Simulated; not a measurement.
# VPt2 under changes of volume

One of the cells (14.390 Å³/atom); the others are scaled copies at fixed shape and fractional positions:

```
Pt V
1.0
    -1.36500    1.90000    4.16150
     1.36500   -1.90000    4.16150
     1.36500    1.90000   -4.16150
Pt V
2 1
Cartesian
  0.0000 0.0000 2.8381
  0.0000 0.0000 5.4849
  0.0000 0.0000 0.0000
```

```yaml
Program: an electronic-structure code
Functional: PBE
Potentials_or_basis: built-in PAW
Cutoff: "420 eV (not typed: the program's choice for these potentials)"
k_mesh: 12 × 12 × 12
Occupations: fermi-dirac, width 0.05 eV
Spin: collinear spin, ferromagnetic start
Starting_moments: "[0.0, 0.0, 2.0] μB"
```

| volume (Å³/atom) | energy over the lowest point (meV/atom) | pressure (GPa) | largest force (eV/Å) |
| --- | --- | --- | --- |
| 13.527 | ? | ? | ? |
| 13.815 | 48.17 | 18.3 | 0.565 |
| 14.103 | 21.38 | 11.7 | 0.498 |
| 14.390 | 5.74 | 5.9 | 0.435 |
| 14.678 | 0.00 | 0.7 | 0.375 |
| 14.966 | 3.08 | -3.9 | 0.318 |
| 15.254 | 13.99 | -8.0 | 0.265 |

Problem. What does the run at 13.527 Å³/atom give?

Solution. Energy over the lowest point 87.47 meV/atom; pressure 25.7 GPa; largest force 0.637 eV/Å.

Worked out: A Birch-Murnaghan fit of order 3 (a polynomial in V^(-2/3)) to the other rows has its minimum at 14.72 Å³/atom with B0 = V·E''(V) = 247 GPa and B' = 5.0 at fixed shape and positions, which overstates the stiffness. It gives 87.54 meV/atom at 13.527 Å³/atom, against the run's 87.47, and -dE/dV = 25.7 GPa, against 25.7.

Energies are extrapolated to zero smearing.

Caveats: the starting moments weren't kept.

Timing: 7 timed runs behind this (PBE single point; inputs of 3 atoms) needed 30 to 78 s of wall time each (median 35 s), on 2 threads of Arm Neoverse V1. Launch command: `dft run input.yaml --threads 2 --pin off --max-ram 5120MiB --backend cpu --events-out ev --progress --plain --runs-dir out`. The hosts were shared with other jobs. The program was a development build.
